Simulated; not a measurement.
Crystal: CaCd.

```
Cd Ca
1.0
     3.80926    0.00000    0.00000
     0.00000    3.80926    0.00000
     0.00000    0.00000    3.80926
Cd Ca
1 1
Direct
  0.50000 0.50000 0.50000
  0.00000 0.00000 0.00000
```

The cell comes from a database or a generator and needn't be the stable form of this composition.

Base run:

| Property | Result |
| --- | --- |
| Program | unnamed code |
| Functional | PBE |
| Potentials or basis | built-in PAW |
| Cutoff | 420 eV (not typed: the program's choice for these potentials) |
| k mesh | 7 × 7 × 7 |
| Occupations | gaussian, width 0.02 eV |
| Spin | no spin polarisation |

Its results: band gap on the k mesh none (metal or under the smearing width); pressure 1.0 GPa.

Q: The run is repeated on the same cell with these changes: functional from PBE to RPBE; occupations from gaussian, width 0.02 eV to gaussian, width 0.1 eV. What comes out?

A: Band gap on the k mesh none (metal or under the smearing width); pressure 2.8 GPa.

Caveats: the PAW data sets come from PBE, with cores solved anew for the run's functional, which leaves a small shift of forces and pressure (some runs).

Wall-clock times with 2 atoms in the input: PBE single point, 0.62 s; RPBE single point, 0.64 s. They ran on 2 threads of Arm Neoverse V2. The times give a sense of scale, and aren't a controlled comparison. The hosts were shared, so the times are rough. The program was a development build.
